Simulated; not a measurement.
# NiTe (P6_3/mmc): equation of state

Aim: the bulk modulus of NiTe (P6_3/mmc) from energies at several volumes around the relaxed one, with shape and atoms relaxed at each.

Method: DFT PBE, scalar-relativistic, plane waves, PAW.

Spin polarisation is switched off on purpose; where the compound carries moments, volume, stiffness and gap are then not the real material's.

## Step 1: The starting structure

The structure is hexagonal, space group P6_3/mmc (No. 194). The conventional cell has a = 4.029 Å, b = 4.029 Å, c = 5.288 Å, α = 90.00°, β = 90.00°, γ = 120.00°. Around Ni (site symmetry -3m) lie 2 Ni at 2.64 Å and 6 Te at 2.68 Å. Te (site symmetry -6m2) has 6 Ni at 2.68 Å as nearest neighbours.

As a file:

```cif
data_structure
_symmetry_space_group_name_H-M 'P 1'
_symmetry_Int_Tables_number 1
_cell_length_a 4.0291
_cell_length_b 4.0291
_cell_length_c 5.2884
_cell_angle_alpha 90.000
_cell_angle_beta 90.000
_cell_angle_gamma 120.000
_cell_volume 74.35
loop_
_atom_site_label
_atom_site_type_symbol
_atom_site_fract_x
_atom_site_fract_y
_atom_site_fract_z
_atom_site_occupancy
Ni1 Ni 0.00000 0.00000 0.00000 1
Ni2 Ni 0.00000 0.00000 0.50000 1
Te1 Te 0.33333 0.66667 0.25000 1
Te2 Te 0.66667 0.33333 0.75000 1
```

An earlier run at PBE left this cell at 18.587 Å³/atom and 0.00 GPa (10×10×6 mesh).

Volume factors to run: 0.980, 1.020, 0.960, 1.040.

## Step 2: At 0.980 of the relaxed volume

input.yaml

```yaml
crystal:
  lattice:
    - [4.0020838745, 0.0, 0.0]
    - [-2.0010419372, 3.4659063034, 0.0]
    - [0.0, 0.0, 5.2528580378]
  atoms:
    - { symbol: Ni, position: [0.0, 0.0, 0.0] }
    - { symbol: Ni, position: [0.0, 0.0, 0.5] }
    - { symbol: Te, position: [0.3333333333, 0.6666666667, 0.25] }
    - { symbol: Te, position: [0.6666666667, 0.3333333333, 0.75] }
basis:
  ecutwfc: 420
  ecutrho_ratio: 4
kpoints:
  mp_grid: { grid: [10, 10, 6] }
hamiltonian:
  xc: pbe
scf:
  occupations: { method: gaussian, width: 0.05 }
output:
  forces: true
  stress: true
  eigenvalues: true
relax:
  f_tol: 0.01
  max_steps: 40
  cell: { stress_tol: 0.1, fix: [volume] }
```

Run with:

```console
$ dft run input.yaml --threads 1 --pin off --max-ram 2560MiB --backend cpu --events-out ev --progress --plain --runs-dir out
```

After this run come: At 1.020 of the relaxed volume; Volume × 0.960; At 1.040 of the relaxed volume.

What does the calculation give? Wanted: V0; B0; B0′; scatter of the fit.

As calculated:

| quantity | value |
| --- | --- |
| V0 | 18.586 Å³/atom |
| B0 | 100 GPa |
| B0′ | 4.8 |
| scatter of the fit | 0.001 meV/atom |

In words: The fitted minimum lies at 18.59 Å³/atom, and the bulk modulus is 100 GPa. One per cent of compression takes about 1.0 GPa. These are values at 0 K without zero-point motion. Spin polarisation wasn't allowed in this run. Spin–orbit coupling is left out, though the cell holds Te; it can open a gap where p bands cross.

Run times: 5 of the runs behind this (inputs of 4 atoms) took 27 to 64 s of wall time each (median 28 s), on one thread of Arm Neoverse V2. The hosts were shared, and the program was a development build.
